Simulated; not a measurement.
# WO3 (P6/mmm): notebook

One crystal, WO3, is run at these levels: RPBE+D3(BJ), RPBE+D4, PBE; tasks: relaxation of cell and atoms, single point.

All numbers are computed with an electronic-structure code; they aren't measurements. Logs are shortened: lines on timing, memory, paths and dates and some standing lists are left out, and cuts for length are marked.

**1. Starting point**

Symmetry: P6/mmm, No. 191, hexagonal system. Conventional cell: a = 7.298 Å, b = 7.298 Å, c = 3.899 Å, α = 90.00°, β = 90.00°, γ = 120.00°. W (site symmetry mmm) is surrounded by 6 O at 1.89 to 1.95 Å. O (site symmetry mm2) is surrounded by 2 W at 1.89 Å. Around O (site symmetry mmm) lie 2 W at 1.95 Å.

**2. Relaxation of cell and atoms, RPBE+D3(BJ)**

input.yaml

```yaml
crystal:
  lattice:
    - [7.298, 0.0, 0.0]
    - [-3.649, 6.3202533968, 0.0]
    - [0.0, 0.0, 3.899]
  atoms:
    - { symbol: W, position: [0.0, 0.5, 0.0] }
    - { symbol: W, position: [0.5, 0.5, 0.0] }
    - { symbol: W, position: [0.5, 0.0, 0.0] }
    - { symbol: O, position: [0.424, 0.212, 0.0] }
    - { symbol: O, position: [0.212, 0.788, 0.0] }
    - { symbol: O, position: [0.788, 0.576, 0.0] }
    - { symbol: O, position: [0.576, 0.788, 0.0] }
    - { symbol: O, position: [0.788, 0.212, 0.0] }
    - { symbol: O, position: [0.212, 0.424, 0.0] }
    - { symbol: O, position: [0.0, 0.5, 0.5] }
    - { symbol: O, position: [0.5, 0.5, 0.5] }
    - { symbol: O, position: [0.5, 0.0, 0.5] }
hamiltonian:
  xc: rpbe
  pseudopotentials: { kind: paw }
  dispersion: d3bj
kpoints:
  mp_grid: { grid: [4, 4, 7] }
scf:
  occupations: { method: fermi_dirac, width: 0.05 }
output:
  forces: true
  stress: true
  eigenvalues: true
relax:
  f_tol: 0.01
  max_steps: 40
  cell: { stress_tol: 0.05 }
```

Potentials or basis: built-in PAW.

Command:

```bash
dft run input.yaml --threads 4 --pin off --max-ram 11264MiB --backend cpu --events-out ev --progress --plain --runs-dir out
```

Log:

```text
Warning: RAYON_NUM_THREADS=4 ignored (pool sized by the plan → 4); use --threads N
Engine: dft, aarch64-unknown-linux-gnu
Pseudopotentials: kind: paw
Pseudopotential: W, paw, valence charge 14, recommended cutoff 420 eV (normal), W.paw
Pseudopotential: O, paw, valence charge 6, recommended cutoff 420 eV (normal), O.paw
Functional definition: RPBE
  parameter kappa = 0.804
  parameter beta = 0.06672455060314922
  exchange = rpbe_x(kappa = kappa, mu = beta*pi^2/3)
  correlation = pbe_c(beta = beta)
Crystal: 12 atoms, lattice volume = 179.842 Å³
Basis set: ecut = 420 eV, 3493 PW (Γ), exchange–correlation on 100×100×54 points (8 copies of the dense FFT grid, shifted against one another)
Bands: 60, of which v1, the nominal top of the filled ones, is band 48 counted from 1 (47 counted from 0)
Symmetry: 24 space group operations
Space group: P6/mmm (ITA 191), of the structure as read, at distance tolerance 5.6e-5 Å
k-points: 16 of 112
Non-local potential: W, projectors of the file, l = 0: 3, l = 1: 2, l = 2: 2, l = 3: 1
Non-local potential: O, projectors of the file, l = 0: 2, l = 1: 2, l = 2: 1
PAW form: soft (Blöchl's): semilocal exchange-correlation on the pseudo side does not see the compensation charge
PAW frozen core: W, regenerated for the run's functional, and the local potential with it (the file was generated under x = pbe(κ = 0.804, μ = 0.2195149727645171), c = pbe(β = 0.06672455060314922))
PAW frozen core: O, regenerated for the run's functional, and the local potential with it (the file was generated under x = pbe(κ = 0.804, μ = 0.2195149727645171), c = pbe(β = 0.06672455060314922))
PAW one-centre angular grid: W, 590 points (default); XC on 64 Gauss nodes
PAW one-centre angular grid: O, 110 points (default); XC on 64 Gauss nodes
Initial density: superposition of atomic densities (neutral atoms: chi_scale 0, normalization atom), corrected by the library's trained network
Initial wavefunctions: pseudopotential atomic-orbital guess
Functional: x = rpbe, c = pbe(β = 0.06672455060314922)
[... 108 lines left out ...]
  atom   2  W     -0.00000000    -0.00000000     0.00000000
  atom   3  W     -0.00000000    -0.00000000     0.00000000
  atom   4  O     -0.00007012    -0.00004049     0.00000000
  atom   5  O     -0.00007012     0.00004049     0.00000000
  atom   6  O      0.00000000     0.00008097     0.00000000
  atom   7  O      0.00007012     0.00004049     0.00000000
  atom   8  O      0.00007012    -0.00004049     0.00000000
  atom   9  O      0.00000000    -0.00008097     0.00000000
  atom  10  O      0.00000000     0.00000000     0.00000000
  atom  11  O     -0.00000000     0.00000000     0.00000000
  atom  12  O     -0.00000000    -0.00000000     0.00000000
  max |Σ_I F_I| component: 2.02e-18 eV/Å
--- Stress (GPa, compression-positive) ---
        0.001723       0.000000       0.000000
        0.000000       0.001723       0.000000
        0.000000       0.000000      -0.002854
  P = ⅓ Tr σ = 0.0002 GPa (0.002 kbar)
--- Band table (eV; the first three rows and the last of 16) ---
  k-point 0: bands = ["-69.6621", "-69.6608", "-69.6608", "-33.9562", "-33.9521", "-33.9521", "-33.8833", "-33.8757", "-33.8688", "-33.8688", "-33.8382", "-33.8382", "-13.4580", "-13.0038", "-13.0038", "-12.6614", "-12.6380", "-12.6380", "-11.4765", "-11.3782", "-11.3782", "-1.8126", "-1.6306", "-1.6306", "-0.3909", "1.4598", "1.6832", "1.6832", "2.0360", "2.1986", "2.3274", "2.3319", "2.3319", "2.6935", "2.6935", "2.7364", "2.7364", "3.2502", "3.2502", "3.5615", "3.9094", "3.9094", "4.0103", "4.0103", "4.0214", "4.0921", "4.0968", "4.0968", "5.8171", "5.9153", "5.9153", "7.6008", "7.6008", "9.1794", "9.2277", "9.2277", "9.5847", "11.2799", "11.3348", "11.3348"]
  k-point 1: bands = ["-69.6621", "-69.6607", "-69.6607", "-33.9554", "-33.9514", "-33.9514", "-33.8901", "-33.8831", "-33.8831", "-33.8825", "-33.8375", "-33.8375", "-13.3700", "-12.8798", "-12.8798", "-12.5175", "-12.5175", "-12.5066", "-11.4699", "-11.3721", "-11.3721", "-1.8100", "-1.6295", "-1.6295", "-0.3750", "0.7913", "1.0748", "1.0748", "1.3642", "1.7383", "1.7383", "2.1426", "2.2848", "2.2848", "2.6556", "2.7532", "2.7532", "3.4183", "3.4386", "3.4386", "3.5174", "3.8001", "3.8001", "3.8791", "3.8791", "3.9514", "3.9972", "3.9972", "6.7184", "6.7921", "6.7921", "7.6097", "7.6097", "9.3557", "9.4022", "9.4022", "9.7669", "11.8169", "11.8842", "11.8842"]
  k-point 2: bands = ["-69.6620", "-69.6606", "-69.6606", "-33.9537", "-33.9497", "-33.9497", "-33.9220", "-33.9149", "-33.9149", "-33.8810", "-33.8359", "-33.8359", "-13.2475", "-12.7857", "-12.7857", "-12.0211", "-11.9982", "-11.9982", "-11.4548", "-11.3582", "-11.3582", "-1.8044", "-1.6399", "-1.6399", "-0.3792", "-0.3005", "-0.1710", "-0.1710", "-0.0042", "0.2972", "0.2972", "1.9125", "2.0280", "2.0280", "2.7702", "2.7702", "2.8128", "2.8315", "2.9113", "2.9113", "2.9804", "3.5886", "3.5886", "3.9886", "3.9886", "4.6372", "4.6702", "4.6702", "7.6250", "7.6250", "8.1311", "8.1866", "8.1866", "9.8919", "9.8937", "9.9334", "9.9334", "12.2361", "12.2361", "12.5929"]
  k-point 15: bands = ["-69.6615", "-69.6610", "-69.6606", "-33.9451", "-33.9426", "-33.9401", "-33.9384", "-33.9341", "-33.9058", "-33.9036", "-33.8710", "-33.8462", "-12.8745", "-12.6431", "-12.1922", "-12.1870", "-11.6403", "-11.6335", "-11.4790", "-11.4574", "-11.4345", "-1.7141", "-1.6952", "-1.6869", "-1.1625", "-0.9497", "-0.1465", "-0.0136", "0.1886", "0.3529", "0.4076", "0.4803", "0.5015", "1.0716", "1.1182", "1.2611", "1.9614", "2.0883", "2.3646", "3.5865", "3.8206", "3.8796", "4.1211", "4.3170", "4.4974", "4.5229", "4.9060", "4.9287", "7.7592", "8.7117", "9.2511", "9.3131", "9.4493", "9.6900", "9.7013", "10.2235", "10.2667", "12.9029", "13.5309", "14.1568"]
--- Relaxed structure (5 steps of the walk, 5 accepted, 2 SCFs on fresh bases) ---
  F+E_penalty+E_count = -36326.08524125 eV   max|allowed force component| = 8.097e-5 eV/Å   (the final SCF, on the basis selected at the relaxed cell)
  cell:  # Å, volume = 179.3158 Å³
    - [7.379236603291322, 0.0, 0.0]
    - [-3.689618301645661, 6.390606358986277, 0.0]
    - [0.0, 0.0, 3.8024631365775514]
  atoms:
    - { symbol: W, position: [0.0, 0.5, 0.0] }
    - { symbol: W, position: [0.5, 0.5, 0.0] }
    - { symbol: W, position: [0.5, 4.074172344028119e-20, 0.0] }
    - { symbol: O, position: [0.42582114700734697, 0.21291057350367348, 0.0] }
    - { symbol: O, position: [0.21291057350367346, 0.7870894264963265, 0.0] }
    - { symbol: O, position: [0.7870894264963266, 0.5741788529926529, 0.0] }
    - { symbol: O, position: [0.574178852992653, 0.7870894264963265, 0.0] }
    - { symbol: O, position: [0.7870894264963264, 0.21291057350367348, 0.0] }
    - { symbol: O, position: [0.21291057350367348, 0.42582114700734697, 0.0] }
    - { symbol: O, position: [0.0, 0.5, 0.5] }
    - { symbol: O, position: [0.5, 0.5, 0.5] }
    - { symbol: O, position: [0.5, 4.0741723440281204e-20, 0.5] }
```

Run time: 20 s. Hardware: 4 threads of Arm Neoverse V2, shared host; peak memory 0.62 GiB.

What came out:

| Item | Value |
| --- | --- |
| Free energy | -36326.0852 eV |
| Relaxed volume | 14.94 Å³/atom |
| Relaxed cell | a = 7.379 Å, b = 7.379 Å, c = 3.802 Å, α = 90.00°, β = 90.00°, γ = 120.00° |
| Space group after relaxing (to 0.05 Å) | P6/mmm (No. 191) |
| Energy gained by relaxing | 20.6 meV/atom |
| Ionic steps | 7 |
| Pressure after relaxing | 0.0 GPa |
| Band gap on the k mesh | 0.77 eV, indirect (least direct gap 1.46 eV) |

Step by step:
```
step  energy change (eV)  largest force (eV/Å)  volume (Å³)
   1              0.0000                0.1208       179.84
   2             -0.2438                0.0531       179.16
   3             -0.2447                0.0041       179.31
   4             -0.2448                0.0000       179.29
   5             -0.2466                0.0001       179.29
   6             -0.2465                0.0001       179.32
   7             -0.2467                0.0001       179.32
```

Final structure:
```
W O
1.0
     7.37924    0.00000    0.00000
    -3.68962    6.39061    0.00000
     0.00000    0.00000    3.80246
W O
3 9
Direct
  0.00000 0.50000 0.00000
  0.50000 0.50000 0.00000
  0.50000 0.00000 0.00000
  0.42582 0.21291 0.00000
  0.21291 0.78709 0.00000
  0.78709 0.57418 0.00000
  0.57418 0.78709 0.00000
  0.78709 0.21291 0.00000
  0.21291 0.42582 0.00000
  0.00000 0.50000 0.50000
  0.50000 0.50000 0.50000
  0.50000 0.00000 0.50000
```

Levels at points of the mesh, in eV from the valence-band top:
| k point | band 46 | band 47 | band 48 | band 49 | band 50 | band 51 |
| --- | --- | --- | --- | --- | --- | --- |
| (0.00, 0.00, 0.00) | -0.96 | -0.95 | -0.95 | 0.77 | 0.86 | 0.86 |
| (0.00, -0.50, 0.00) | -1.00 | -0.72 | -0.63 | 0.83 | 2.65 | 2.70 |

Caveat: odd divisions of the mesh miss points on the zone boundary, where band edges often lie, so the gap on the mesh can be too wide; the plane-wave basis is chosen anew once the cell has moved, so the energies of steps on either side of that aren't comparable; the pressure holds a Pulay correction of +0.5 GPa for the finite cutoff; spin-orbit coupling is left out, which moves the levels of the heavy elements; the PAW data sets come from PBE, with cores solved anew for the run's functional, which leaves a small shift of forces and pressure. A k mesh can miss the band edges.

**3. Relaxation of cell and atoms, RPBE+D4**

Changes to input.yaml since step 2:

```diff
@@ -21,3 +21,3 @@
   pseudopotentials: { kind: paw }
-  dispersion: d3bj
+  dispersion: d4
 kpoints:
@@ -30,2 +30,6 @@
   eigenvalues: true
+  write_density: true
+  write_potential: true
+  elf: true
+  volumetric_format: npy
 relax:
```

Potentials or basis: built-in PAW.

Command:

```bash
dft run input.yaml --threads 4 --pin off --max-ram 11264MiB --backend cpu --events-out ev --progress --plain --runs-dir out
```

It took 25 s on 4 threads of Arm Neoverse V2, shared host; peak memory 0.62 GiB.

Results (log left out):

| Quantity | Value |
| --- | --- |
| Free energy | -36323.5442 eV |
| Relaxed volume | 15.17 Å³/atom |
| Relaxed cell | a = 7.422 Å, b = 7.422 Å, c = 3.815 Å, α = 90.00°, β = 90.00°, γ = 120.00° |
| Space group after relaxing (to 0.05 Å) | P6/mmm (No. 191) |
| Energy gained by relaxing | 23.1 meV/atom |
| Ionic steps | 7 |
| Pressure after relaxing | 0.0 GPa |
| Band gap on the k mesh | 0.75 eV, indirect (least direct gap 1.43 eV) |

Step by step:
```csv
step,energy change (eV),largest force (eV/Å),volume (Å³)
1,0.0000,0.0970,179.84
2,-0.2637,0.0721,182.07
3,-0.2665,0.0027,181.80
4,-0.2662,0.0007,181.89
5,-0.2779,0.0008,181.89
6,-0.2777,0.0000,181.99
7,-0.2778,0.0000,181.99
```

Final structure:
```
CELL_PARAMETERS angstrom
7.42176 0.00000 0.00000
-3.71088 6.42743 0.00000
0.00000 0.00000 3.81518
ATOMIC_POSITIONS crystal
W 0.00000 0.50000 0.00000
W 0.50000 0.50000 0.00000
W 0.50000 0.00000 0.00000
O 0.42792 0.21396 0.00000
O 0.21396 0.78604 0.00000
O 0.78604 0.57208 0.00000
O 0.57208 0.78604 0.00000
O 0.78604 0.21396 0.00000
O 0.21396 0.42792 0.00000
O 0.00000 0.50000 0.50000
O 0.50000 0.50000 0.50000
O 0.50000 0.00000 0.50000
```

Levels at points of the mesh, in eV from the valence-band top:
```csv
k point,band 44,band 45,band 46,band 47,band 48,band 49,band 50,band 51,band 52,band 53
"(0.00, 0.00, 0.00)",-1.03,-1.02,-0.96,-0.95,-0.95,0.75,0.84,0.84,2.53,2.53
"(0.00, -0.50, 0.00)",-1.25,-1.00,-0.99,-0.70,-0.62,0.81,2.61,2.64,2.72,2.75
```

Caveat: odd divisions of the mesh miss points on the zone boundary, where band edges often lie, so the gap on the mesh can be too wide; the plane-wave basis is chosen anew once the cell has moved, so the energies of steps on either side of that aren't comparable; the pressure holds a Pulay correction of +0.5 GPa for the finite cutoff; spin-orbit coupling is left out, which moves the levels of the heavy elements; the PAW data sets come from PBE, with cores solved anew for the run's functional, which leaves a small shift of forces and pressure.

**4. Single point, PBE (strained by -4 %)**

Changes to input.yaml since step 3:

```diff
@@ -2,4 +2,4 @@
   lattice:
-    - [7.298, 0.0, 0.0]
-    - [-3.649, 6.3202533968, 0.0]
+    - [7.298, -0.14596, 0.0]
+    - [-3.7754050679, 6.3932333968, 0.0]
     - [0.0, 0.0, 3.899]
@@ -19,7 +19,6 @@
 hamiltonian:
-  xc: rpbe
+  xc: pbe
   pseudopotentials: { kind: paw }
-  dispersion: d4
 kpoints:
-  mp_grid: { grid: [4, 4, 7] }
+  mp_grid: { grid: [3, 3, 5] }
 scf:
@@ -30,9 +29 @@
   eigenvalues: true
-  write_density: true
-  write_potential: true
-  elf: true
-  volumetric_format: npy
-relax:
-  f_tol: 0.01
-  max_steps: 40
-  cell: { stress_tol: 0.05 }
```

Potentials or basis: built-in PAW.

Command:

```bash
dft run input.yaml --threads 4 --pin off --max-ram 11264MiB --backend cpu --events-out ev --progress --plain --runs-dir out
```

Log:

```text
Warning: RAYON_NUM_THREADS=4 ignored (pool sized by the plan → 4); use --threads N
[... 4 set-up lines as earlier in the session ...]
[... 67 lines left out ...]
  max |Σ_I F_I| component: 5.55e-17 eV/Å
--- Stress (GPa, compression-positive) ---
        9.768407       7.330452       0.000000
        7.330452       9.884568       0.000000
        0.000000       0.000000      -8.829784
  P = ⅓ Tr σ = 3.6077 GPa (36.077 kbar)
--- Band table (eV; the first three rows and the last of 15) ---
  k-point 0: bands = ["-69.9168", "-69.8184", "-69.7339", "-34.2973", "-34.1900", "-34.1501", "-34.0617", "-34.0512", "-34.0363", "-33.9603", "-33.9453", "-33.8727", "-13.7801", "-13.2551", "-12.8662", "-12.4899", "-12.3737", "-12.2644", "-11.7415", "-11.5766", "-11.3680", "-2.4769", "-2.0973", "-1.6981", "-0.8603", "0.8233", "1.1756", "1.5830", "1.6992", "2.0235", "2.0633", "2.1403", "2.2034", "2.3341", "2.4933", "2.5423", "2.7064", "3.3189", "3.3851", "3.4846", "3.5446", "3.6372", "3.7960", "3.8659", "4.0130", "4.0456", "4.1139", "4.1663", "5.5854", "5.6996", "5.7582", "7.3062", "7.5351", "9.0250", "9.1286", "9.3207", "9.3462"]
  k-point 1: bands = ["-69.9168", "-69.8184", "-69.7338", "-34.2963", "-34.1890", "-34.1492", "-34.0801", "-34.0503", "-34.0354", "-33.9787", "-33.9445", "-33.8910", "-13.7336", "-13.2217", "-12.8067", "-12.1482", "-12.0322", "-11.9343", "-11.7321", "-11.5670", "-11.3586", "-2.4747", "-2.0943", "-1.6944", "-0.8367", "0.1182", "0.4357", "0.6726", "0.7979", "0.9931", "1.0737", "2.0369", "2.0997", "2.1640", "2.2267", "2.4969", "2.7279", "2.8902", "3.0837", "3.1229", "3.1781", "3.2969", "3.5804", "3.5994", "3.8581", "4.0355", "4.1596", "4.2778", "6.9594", "7.0399", "7.1044", "7.3163", "7.5500", "9.3226", "9.4192", "9.5903", "9.6970"]
  k-point 2: bands = ["-69.9167", "-69.8183", "-69.7337", "-34.2947", "-34.1875", "-34.1478", "-34.1096", "-34.0488", "-34.0340", "-34.0082", "-33.9430", "-33.9205", "-13.6815", "-13.1866", "-12.7634", "-11.7169", "-11.5513", "-11.4687", "-11.3456", "-11.3432", "-11.2463", "-2.4787", "-2.0999", "-1.7077", "-1.2800", "-1.1225", "-1.0192", "-0.7937", "-0.5865", "-0.2746", "0.0679", "1.9153", "2.0212", "2.0415", "2.1790", "2.3844", "2.3924", "2.4249", "2.5632", "2.6886", "2.7471", "3.0577", "3.3654", "3.5787", "3.8787", "4.7492", "4.8808", "4.9942", "7.3301", "7.5667", "8.4826", "8.5505", "8.6230", "9.8136", "10.0522", "10.1278", "10.2530"]
  k-point 14: bands = ["-69.9167", "-69.8183", "-69.7337", "-34.2944", "-34.1740", "-34.1439", "-34.1096", "-34.0536", "-34.0291", "-34.0081", "-33.9619", "-33.9205", "-13.6376", "-12.8806", "-12.4637", "-12.0392", "-11.7689", "-11.7057", "-11.4640", "-11.3417", "-11.2475", "-2.4751", "-1.3227", "-1.2047", "-1.1559", "-0.9661", "-0.6807", "-0.5535", "-0.4159", "0.0423", "0.3798", "0.9206", "1.0156", "1.0440", "1.2709", "1.4914", "1.9866", "2.4694", "2.6580", "2.6815", "2.9311", "3.6828", "3.8862", "4.0912", "4.1492", "4.6927", "4.7600", "4.8107", "7.5597", "8.2294", "8.4898", "8.7904", "8.8716", "9.4904", "9.5870", "9.6389", "10.2343"]
```

Wall time 3.5 s (4 threads of Arm Neoverse V1, shared host); peak memory 0.59 GiB.

Results:

- Free energy: -36264.2827 eV
- Pressure: 3.6 GPa
- Largest force: 0.969 eV/Å
- Band gap on the k mesh: 0.59 eV, indirect (least direct gap 1.42 eV)

Forces in eV/Å, atoms in the order of the input:
```
W    0.000  0.000  0.000
W    0.000  0.000  0.000
W    0.000  0.000  0.000
O    0.241 -0.336  0.000
O   -0.543 -0.345  0.000
O    0.966  0.084  0.000
O   -0.241  0.336  0.000
O    0.543  0.345  0.000
O   -0.966 -0.084  0.000
O    0.000  0.000  0.000
O    0.000  0.000  0.000
O    0.000  0.000  0.000
```

Caveat: odd divisions of the mesh miss points on the zone boundary, where band edges often lie, so the gap on the mesh can be too wide; the pressure holds a Pulay correction of +0.6 GPa for the finite cutoff; spin-orbit coupling is left out, which moves the levels of the heavy elements.

**5. Summary**

```tsv
task	level	cell	k mesh	gap on the mesh (eV)	pressure (GPa)	relaxed volume (Å³/atom)
relaxation of cell and atoms	RPBE+D3(BJ)	relaxed	4 × 4 × 7	0.77	0.0	14.94
relaxation of cell and atoms	RPBE+D4	relaxed	4 × 4 × 7	0.75	0.0	15.17
single point	PBE	strained by -4 %	3 × 3 × 5	0.59	3.6	-
```

Alike in all rows: potentials or basis built-in PAW; no spin polarisation; cutoff (eV) 420; smearing fermi-dirac 0.05 eV.

Caveats: odd divisions of the mesh miss points on the zone boundary, where band edges often lie, so the gap on the mesh can be too wide; spin-orbit coupling is left out, which moves the levels of the heavy elements; the plane-wave basis is chosen anew once the cell has moved, so the energies of steps on either side of that aren't comparable (some runs); the PAW data sets come from PBE, with cores solved anew for the run's functional, which leaves a small shift of forces and pressure (some runs).

Absolute energies hang on the potentials; compare differences alone.
